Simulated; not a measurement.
Runs of the program on TiRh. The structure is cubic, space group Pm-3m (No. 221). Conventional cell: a = 3.115 Å, b = 3.115 Å, c = 3.115 Å, α = 90.00°, β = 90.00°, γ = 90.00°. Around Rh (site symmetry m-3m) lie 8 Ti at 2.70 Å. Ti (site symmetry m-3m) has 8 Rh at 2.70 Å as nearest neighbours. The cell comes from a database or a generator and needn't be the stable form of this composition.

| task | level | spin | cell | k mesh | cutoff (eV) | points for each segment of the path | gap on the mesh (eV) | pressure (GPa) | relaxed volume (Å³/atom) |
| --- | --- | --- | --- | --- | --- | --- | --- | --- | --- |
| relaxation of cell and atoms | PBEsol | off | relaxed | 9 × 9 × 9 | 420 | - | none | 0.0 | 14.49 |
| relaxation of cell and atoms | BLYP+D4 | off | relaxed | 9 × 9 × 9 | 420 | - | none | 0.0 | 14.83 |
| band structure | LDA | SOC, no magnetisation | as given | 7 × 7 × 7 | 420 | 14 | none | -13.4 | - |
| relaxation of cell and atoms | LDA | off | relaxed | 9 × 9 × 9 | 420 | - | none | 0.0 | 14.11 |
| band structure | r2SCAN | SOC, no magnetisation | as given | 7 × 7 × 7 | 500 | 14 | none | -4.8 | - |
| band structure | PBEsol | off | as given | 9 × 9 × 9 | 420 | 14 | none | (a) | - |
| phonons | LDA | off | as given | 7 × 7 × 7 | 420 | - | none | - | - |
| relaxation of cell and atoms | PBEsol+D3(BJ) | off | relaxed | 9 × 9 × 9 | 420 | - | none | 0.0 | (b) |

Alike in all rows: potentials or basis built-in PAW; smearing fermi-dirac 0.05 eV.

Problem. Fill in the values left out.

Solution. (a) -8.0; (b) 14.00.

Caveats: the PAW data sets come from PBE, with cores solved anew for the run's functional, which leaves a small shift of forces and pressure; the plane-wave basis is chosen anew once the cell has moved, so the energies of steps on either side of that aren't comparable (some runs); pairwise dispersion overbinds metals, which lowers pressure and volume (some runs).

A k mesh can miss the band edges, and rows without SOC leave out spin-orbit coupling on Rh.

A gap of «none» marks a metal or a gap under the smearing width.

Runs at the PBE level aren't shown here.

Cost: 8 timed runs behind this took 1.7 to 27 s of wall time each (median 4.1 s), on 2 threads of Arm Neoverse V1 or Intel Xeon Platinum 8488C (Sapphire Rapids). Of these: PBEsol band structure (2 atoms), 1.7 s; LDA phonon run, 3.3 s; PBEsol+D3(BJ) cell relaxation (2 atoms), 3.7 s; PBEsol cell relaxation (2 atoms), 4.5 s; LDA band structure with spin-orbit coupling (2 atoms), 11 s; r2SCAN band structure with spin-orbit coupling (2 atoms), 27 s. Launch command: `dft run input.yaml --threads 2 --pin off --max-ram 5632MiB --backend cpu --events-out ev --progress --plain --runs-dir out`. This isn't a like-for-like benchmark. The hosts were shared, and the program was a development build.
